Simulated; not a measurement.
Crystal: Si.

```
CELL_PARAMETERS angstrom
3.83132 0.00000 0.00000
-1.91566 3.31802 0.00000
0.00000 0.00000 6.33262
ATOMIC_POSITIONS crystal
Si 0.66667 0.33333 0.93699
Si 0.33333 0.66667 0.43699
Si 0.66667 0.33333 0.56301
Si 0.33333 0.66667 0.06301
```

This isn't the form of Si at room conditions, which is diamond.

Base run:

- Program: an electronic-structure code
- Functional: PBE0
- Potentials or basis: built-in PAW
- Cutoff: 420 eV (not typed: the program's choice for these potentials)
- k mesh: 6 × 6 × 4
- Occupations: fermi-dirac, width 0.05 eV
- Spin: no spin polarisation

Its results: band gap on the k mesh 1.62 eV, indirect (least direct gap 2.34 eV); pressure -0.2 GPa; largest force 0.019 eV/Å.

Task: The run is repeated on the same cell with these changes: functional from PBE0 to HSE06. What comes out?

Result: Band gap on the k mesh 0.96 eV, indirect (least direct gap 1.69 eV); pressure 0.0 GPa; largest force 0.021 eV/Å.

Caveats: the PAW data sets come from PBE, with cores solved anew for the run's functional, which leaves a small shift of forces and pressure; the thresholds are loose for stress.

Wall-clock times with 4 atoms in the input: HSE06 band structure, 43 s; PBE0 band structure, 44 s. They ran on one NVIDIA H100 GPU, with 2 threads of AMD EPYC 7R13 (Zen 3). This isn't a like-for-like benchmark. The hosts were shared, so the times are rough. The program was a development build.
